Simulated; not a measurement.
ZrRu:

```xyz
2
Lattice="3.2530 0.0000 0.0000 0.0000 3.2530 0.0000 0.0000 0.0000 3.2530" Properties=species:S:1:pos:R:3 pbc="T T T"
Ru    0.0000    0.0000    0.0000
Zr    1.6265    1.6265    1.6265
```

Base run:

- Program: an electronic-structure code
- Functional: PBEsol
- Potentials or basis: all-electron LAPW, scalar-relativistic
- Cutoff: 232 eV (chosen from the basis error)
- Basis error allowed: 0.001 eV/atom
- k mesh: 8 × 8 × 8
- Occupations: methfessel-paxton, width 0.2 eV
- Spin: no spin polarisation

Its results: band gap on the k mesh none (metal or under the smearing width); pressure -4.2 GPa.

Task: The run is repeated on the same cell with these changes: functional from PBEsol to PBE; occupations from methfessel-paxton, width 0.2 eV to gaussian, width 0.02 eV. What comes out?

Result: Band gap on the k mesh none (metal or under the smearing width); pressure 2.4 GPa.

Wall-clock times with 2 atoms in the input: PBEsol single point, 18 s; PBE single point, 20 s. They ran on one thread of Intel Xeon at 2.7 GHz. Each time covers all that its run computed. The hosts were shared, so the times are rough. The program was a development build.
